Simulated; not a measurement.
# From the elastic tensor of MgBr$_{2}$ to moduli and sound speeds

Level of theory: DFT PBEsol, scalar-relativistic, plane waves, PAW. Settings: 420 eV plane-wave cutoff, Γ-centred 6×6×4 mesh, fixed occupations. No spin polarisation.

It takes space group P-3m1 (No. 164, trigonal). Conventional cell: a = 3.819 Å, b = 3.819 Å, c = 6.597 Å, α = 90.00°, β = 90.00°, γ = 120.00°. Mg (site symmetry -3m) has 6 Br at 2.67 Å as nearest neighbours. Br (site symmetry 3m) has 3 Mg at 2.67 Å as nearest neighbours.

The crystal is built of layers and no dispersion correction was added, so the binding between them is poorly described, and with it their spacing and whatever depends on it.

Relaxed-ion constants (GPa, on the Cartesian axes of the calculation):
C11 = 53.8, C12 = 14.1, C13 = 1.6, C14 = -0.3, C22 = 53.8, C23 = 1.6, C24 = 0.3, C33 = 5.1, C44 = 1.3, C55 = 1.3, C56 = -0.3, C66 = 19.9 GPa; the others vanish.

Density 3.669 g/cm³; 3 atoms in 83.33 Å³.

The values that follow are for a polycrystal of randomly turned grains, by Hill's mean where one number stands. In a crystal this anisotropic the Voigt and Reuss bounds lie far apart, so Hill's mean and the sound speeds and Debye temperature from it are rough.

With S = C⁻¹: B_V = (C11+C22+C33+2(C12+C13+C23))/9, G_V = (C11+C22+C33−C12−C13−C23+3(C44+C55+C66))/15, 1/B_R = S11+S22+S33+2(S12+S13+S23), 15/G_R = 4(S11+S22+S33−S12−S13−S23)+3(S44+S55+S66); Hill is their mean. Then v_l = √((B+4G/3)/ρ), v_t = √(G/ρ), v_m = [(2/v_t³+1/v_l³)/3]^(−1/3) and Θ = (ħ/k_B)·v_m·(6π²n/V)^(1/3) for n atoms in the volume V; E = 9BG/(3B+G), ν = (3B−2G)/(2(3B+G)) and A^U = 5G_V/G_R + B_V/B_R − 6.

* Bulk modulus, Voigt / Reuss / Hill: 16.3 / 4.7 / 10.5 GPa
* Shear modulus, Voigt / Reuss / Hill: 10.9 / 2.6 / 6.7 GPa
* Young's modulus: 17 GPa
* Poisson ratio: 0.236
* Pugh ratio B/G: 1.56
* Universal anisotropy index: 18.27
* Longitudinal and transverse sound speeds: 2307 and 1356 m/s
* Debye temperature from the mean sound speed: 148 K

Cost: 1 run of about 0.84 core-minutes, on Intel Xeon Platinum 8375C (Ice Lake) (shared hosts).